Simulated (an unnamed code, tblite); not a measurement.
# TaNO with GFN1-xTB from a Python script

These are simulated results from tblite 0.8.0, not measurements. The cell began as a measured structure and was relaxed with r2SCAN in plane waves (unnamed code). All runs are without spin polarisation.

Space group P2_1/c (No. 14), monoclinic; a = 4.971 Å, b = 5.035 Å, c = 5.186 Å, β = 99.6° in the conventional setting, 10.66 Å³ an atom. Around Ta lie 3 O at 2.01–2.16 Å and 4 N at 2.05–2.17 Å; around N lie 4 Ta at 2.05–2.17 Å; around O lie 3 Ta at 2.01–2.16 Å.

tblite solves periodic systems at the zone centre alone, so the script builds a cluster of 2×2×2 conventional cells (96 atoms), which folds in a coarse mesh of k points.

The script, run.py:

```python
import json
from ase import Atoms
from ase.build import make_supercell
from ase.units import Bohr, GPa, Hartree
from tblite.interface import Calculator

atoms = Atoms(['Ta', 'Ta', 'Ta', 'Ta', 'N', 'N', 'N', 'N', 'O', 'O', 'O', 'O'],
              cell=[[4.97140524, 0.0, 0.00648917], [0.0, 5.03466614, 0.0], [-0.87512173, 0.0, 5.11174704]],
              scaled_positions=[[0.293037616, 0.045289953, 0.216086929], [0.706962384, 0.545289953, 0.283913071], [0.706962384, 0.954710047, 0.783913071], [0.293037616, 0.454710047, 0.716086929], [0.44433122, 0.755989189, 0.478886068], [0.55566878, 0.255989189, 0.021113932], [0.55566878, 0.244010811, 0.521113932], [0.44433122, 0.744010811, 0.978886068], [0.062141734, 0.32577137, 0.346941374], [0.937858266, 0.82577137, 0.153058626], [0.937858266, 0.67422863, 0.653058626], [0.062141734, 0.17422863, 0.846941374]],
              pbc=True)
cluster = make_supercell(atoms, [[2, 0, 0], [0, 2, 0], [0, 0, 2]])
calc = Calculator('GFN1-xTB', cluster.numbers, cluster.positions / Bohr, lattice=cluster.cell[:] / Bohr, periodic=cluster.pbc)
calc.set('temperature', 0.02 / Hartree)
calc.set('max-iter', 150)
res = calc.singlepoint()
levels = res.get('orbital-energies') * Hartree
nv = round(res.get('orbital-occupations').sum() / 2)
cells = len(cluster) // len(atoms)
out = {'energy_per_cell': res.get('energy') * Hartree / cells, 'homo': levels[nv - 1], 'lumo': levels[nv],
       'stress': (-res.get('virial') * Hartree / cluster.get_volume() / GPa).tolist(), 'charges': res.get('charges')[:len(atoms)].tolist(), 'electrons': 2 * nv / cells}
json.dump(out, open('results.json', 'w'))
for key, value in out.items():
    print(key, value)
```

Command: `python run.py`.

What it printed:

```
------------------------------------------------------------
  cycle        total energy    energy error   density error
------------------------------------------------------------
      1     -257.6752679064  -2.5762436E+02   1.4237435E+00
      2      34.06532067378   2.9174059E+02   3.2223325E+00
      3     -316.1288815624  -3.5019420E+02   4.3353387E-01
      4     -297.7852089833   1.8343673E+01   6.7260016E-01
      5     -318.2160521944  -2.0430843E+01   9.5288467E-02
      6     -318.6091188918  -3.9306670E-01   1.2429670E-02
      7     -318.5417632633   6.7355629E-02   2.6770822E-02
      8     -318.6091876158  -6.7424352E-02   1.9514147E-02
      9     -318.6149323728  -5.7447570E-03   1.5541677E-02
     10     -318.6213356916  -6.4033189E-03   9.0487034E-03
     11     -318.6236784699  -2.3427783E-03   4.7497082E-03
     12     -318.6241626476  -4.8417764E-04   3.2748833E-03
     13     -318.6245237949  -3.6114733E-04   1.2486105E-03
     14     -318.6245762681  -5.2473177E-05   4.2887172E-04
     15     -318.6245698180   6.4501317E-06   5.6463097E-04
     16     -318.6245778309  -8.0129564E-06   3.1786612E-04
     17     -318.6245802783  -2.4473453E-06   1.7906368E-04
     18     -318.6245813972  -1.1189698E-06   4.4597037E-05
     19     -318.6245814634  -6.6160737E-08   1.9205336E-05
------------------------------------------------------------

energy_per_cell -1083.7770603815814
homo -14.357230163226323
lumo -13.59077384168085
stress [[2.8675341495073208, 4.5677424854709564e-06, 1.6268576879614791], [4.567742485795376e-06, 0.9822674364044202, -9.571460361861762e-06], [1.6268576879614793, -9.571460362535072e-06, 5.116430629501835]]
charges [0.6984669225130749, 0.6983925414414878, 0.6983609223225498, 0.6983995323275937, -0.2743621384307553, -0.2743848577782726, -0.27437495610026175, -0.2743603123180598, -0.42403711377848774, -0.42402797664069736, -0.4240230894942765, -0.42403724982176927]
electrons 64.0
```

The cycle table is in hartree for the whole cluster, and the lines after it are in eV (the energy for one cell). The printed stress is in GPa and positive in compression, and the pressure is its mean diagonal.

GFN1-xTB gives a gap of 0.77 eV. On the same cell, plane-wave PBE (unnamed code, 6×6×6 k points and the special points) gives a gap of 1.98 eV and r2SCAN a gap of 2.35 eV; on shared hosts these took about 43 and 110 core-seconds on the 12-atom cell. Spin-orbit coupling, left out in all these runs, can cut or reorder the gap by tenths of an eV, up to about 1 eV with Pb or Bi. xTB was fitted to molecules, so gaps, charges and pressures of solids can be far off, and the gap also depends on the size of the cluster.

The same script was run on cells scaled at fixed shape and fractional coordinates:

```csv
volume (Å³/atom),energy (meV/atom),"pressure (GPa, positive in compression)",gap (eV)
9.38,112.5,28.37,0.69
10.02,31.2,13.29,0.74
10.66,0.0,2.99,0.77
11.30,3.3,-4.24,0.75
11.94,31.2,-9.50,0.74
```

A Birch-Murnaghan fit puts the minimum at 10.90 Å³/atom, 2.2 % above the given cell, with a bulk modulus of 129 GPa at fixed shape.

xTB was fitted mostly to molecules, and a small cluster samples few k points, so gaps, pressures and kinks along a curve can be far from a solid's.

No spin-orbit coupling is included; it can move band edges with weight on the heavy atoms by tenths of an eV.
